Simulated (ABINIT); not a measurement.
Write the native input for ABINIT 10.8.3 (patched build) that does the following.

```yaml
Task: single point
Functional: PBE
Potentials_or_basis: JTH PAW PBE v2.0
Cutoff: 435 eV
k_mesh: 7 × 7 × 7
Occupations: fermi-dirac, width 0.05 eV
Spin: no spin polarisation
Fine-grid_cutoff: 870.764 eV
```

KSe:

```
Se K
1.0
     0.00000    3.37271    3.37271
     3.37271    0.00000    3.37271
     3.37271    3.37271    0.00000
Se K
1 1
Direct
  0.50000 0.50000 0.50000
  0.00000 0.00000 0.00000
```

The cell comes from a database or a generator and needn't be the stable form of this composition.

These files were run (other wordings do the same):

run.abi

```
# Pseudopotentials
pp_dirpath "./"
pseudos "Se.GGA_PBE-JTH.xml, K.GGA_PBE-JTH.xml"

# Structure
acell 4.7697364666 4.7697364666 4.7697364666 Angstrom
rprim
     0.0000000000     0.7071067812     0.7071067812
     0.7071067812     0.0000000000     0.7071067812
     0.7071067812     0.7071067812     0.0000000000
ntypat 2
znucl 34 19
natom 2
typat 1 2
xred
     0.5000000000     0.5000000000     0.5000000000
     0.0000000000     0.0000000000     0.0000000000

# Plane-wave basis
ecut 435.382180 eV
pawecutdg 32.0
pawxcdev 0

# k points
kptopt 1
ngkpt 7 7 7
nshiftk 1
shiftk 0.0 0.0 0.0

# Exchange and correlation
ixc 11

# Bands and occupations
nband 12
occopt 3
tsmear 0.05 eV

# SCF cycle
nstep 100
tolvrs 1.0e-9

# Output
iomode 3
prtwf 0
prtden 0
prteig 0
prtebands 0
enunit 1
```

Potentials or basis: JTH PAW PBE v2.0.

Launch:

```console
$ abinit run.abi > log 2>&1
```

It gave:

```json
{"Pressure": "-0.2 GPa", "Band gap on the k mesh": "none (metal or under the smearing width)", "Valence electrons inside the program's atomic spheres": "Se 3.83; K 7.16"}
```

Wall time 17 s on 1 thread of Arm Neoverse V2, with other jobs on the host, peak memory 0.11 GiB.
